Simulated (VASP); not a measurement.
The system is TaSe2.

```
Ta Se
1.0
     3.50985    0.00000    0.00000
    -1.75492    3.03962    0.00000
     0.00000    0.00000    6.59960
Ta Se
1 2
Direct
  0.00000 0.00000 0.00000
  0.33333 0.66667 0.24661
  0.66667 0.33333 0.75339
```

The cell is a database's computed one.

* Program: VASP 6.6.1
* Task: relaxation of cell and atoms
* Functional: PBEsol
* Dispersion: D4
* Potentials or basis: VASP PAW PBE potentials, release 64 (Ta_pv, Se)
* Cutoff: 600 eV
* k mesh: 9 × 9 × 4
* Occupations: fermi-dirac, width 0.05 eV
* Spin: no spin polarisation

At the start: pressure -3.7 GPa; volume 23.47 Å³/atom.

Question: How do energy, volume and symmetry change on relaxing?

Answer: Over 21 steps the energy falls by 43.0 meV/atom and the volume is 20.51 Å³/atom (-12.6 %); space group P-3m1 (No. 164, to 0.05 Å).

Step by step:
```
step  energy change (eV)  largest force (eV/Å)  pressure (GPa)  volume (Å³)
   1              0.0000                0.0702           -3.66        70.41
   2             -0.0101                1.1614            4.72        65.07
   3             -0.0390                0.6328            0.54        67.47
   4             -0.0726                0.3051            0.06        66.30
   5             -0.0753                0.1819           -0.05        65.90
   6             -0.0828                0.1273           -0.50        65.71
   7             -0.0992                0.0304           -1.75        65.13
   8             -0.1031                0.3405           -3.76        63.90
   9             -0.1065                0.1671           -2.74        64.53
  10             -0.1086                0.1533           -2.62        64.37
  11             -0.1144                0.1122           -2.25        63.88
  12             -0.1227                0.0313           -1.45        62.90
  13             -0.1231                0.1237            0.45        60.96
  14             -0.1259                0.0542           -0.52        61.93
  15             -0.1259                0.0593           -0.46        61.86
  16             -0.1265                0.0601           -0.38        61.81
  17             -0.1279                0.0626           -0.16        61.68
  18             -0.1288                0.0665            0.31        61.40
  19             -0.1289                0.0660            0.23        61.45
  20             -0.1290                0.0229           -0.02        61.52
  21             -0.1290                0.0158           -0.06        61.53
```

Final structure:
```yaml
crystal:
  lattice:
    - [3.40074, 0.00000, 0.00000]
    - [-1.70037, 2.94513, 0.00000]
    - [0.00000, 0.00000, 6.14361]
  atoms:
    - { symbol: Ta, position: [0.00000, 0.00000, 0.00000] }
    - { symbol: Se, position: [0.33333, 0.66667, 0.27236] }
    - { symbol: Se, position: [0.66667, 0.33333, 0.72764] }
```

Caveat: the PAW data sets were made with another functional, which shifts forces and pressure a little.

Timing: the PBEsol+D4 cell relaxation behind this (3 atoms in its input) took 6.8 min of wall time on one MPI rank of AMD EPYC 9R45 (Zen 5). Command: `mpirun -np 1 vasp_std > vasp.out`. The host was shared with other jobs.
